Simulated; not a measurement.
A crystal relaxed with r2SCAN has space group P6_3/m (No. 176) and a = 6.280 Å, c = 3.531 Å.

| atom | site | x | y | z |
| --- | --- | --- | --- | --- |
| Y | 2c | 0.3333 | 0.6667 | 0.2500 |
| H | 6h | 0.8614 | 0.1381 | 0.2500 |
| Xx | 6h | 0.6040 | 0.6887 | 0.7500 |

With r2SCAN the gap is 4.41 eV and direct, at Γ. HSE06 gives a direct gap of 5.56 eV at Γ. Meshes: r2SCAN 6×6×8, HSE06 6×6×4. r2SCAN's ε∞ is 3.1 along x and y, 3.3 along z.

Task: Which element is Xx?
A. O
B. S
C. Se
D. Te

Result: A. Xx is O: YO3H3 (P6_3/m) from a database of computed structures. Y is surrounded by 9 O at 2.41–2.45 Å; H is surrounded by 1 O at 0.96 Å; O is surrounded by 1 H at 0.96 Å and 3 Y at 2.41–2.45 Å.

No spin polarisation and no zero-point or thermal motion.

The meshes of the hybrids are coarse, so their gaps aren't converged to the digits shown.

For a response run the program warns that the ground state's bands aren't all converged, so ε∞ carries an extra error.

Cost: 7 timed runs behind this (inputs of 14 atoms) took 22 s to 3.9 min of wall time each (median 46 s), on one NVIDIA H100 GPU, with 2 threads of AMD EPYC 7R13 (Zen 3). The hosts were shared with other jobs. The program was a development build.
